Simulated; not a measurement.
CdBr2, DFT, LDA, PAW with the program's default frozen-core files, scalar-relativistic, on 1 thread of Intel(R) Xeon(R) Platinum 8488C (Sapphire Rapids) (shared host).

Command: `dft run input.yaml --threads 1 --pin off --max-ram 3072MiB --backend cpu --events-out ev --progress --plain --runs-dir out`

```yaml
crystal:
  lattice:
    - [1.975, 1.1402667816, 6.2233333333]
    - [-1.975, 1.1402667816, 6.2233333333]
    - [0.0, -2.2805335633, 6.2233333333]
  atoms:
    - { symbol: Cd, position: [-0.1575, 0.0525, 0.0525] }
    - { symbol: Br, position: [0.4075, 0.1975, 0.1975] }
    - { symbol: Br, position: [0.75, 0.75, 0.75] }
kpoints:
  mp_grid: { grid: [7, 7, 7] }
scf:
  occupations: { method: fermi_dirac, width: 0.03 }
hamiltonian:
  xc: lda
  pseudopotentials: { kind: paw }
output:
  forces: true
  stress: true
  eigenvalues: true
  efg: { contact_densities: true }
  populations: true
```

Question: How large is the problem that the program sets up?

Answer: 100 irreducible k-points, 1671 plane waves at Γ, 21 bands.

Question: About how long does it take, and how much memory?

Answer: 18 s of wall time for 7 SCF iterations, with a peak of 0.5 GiB. Times on shared machines scatter by tens of per cent.
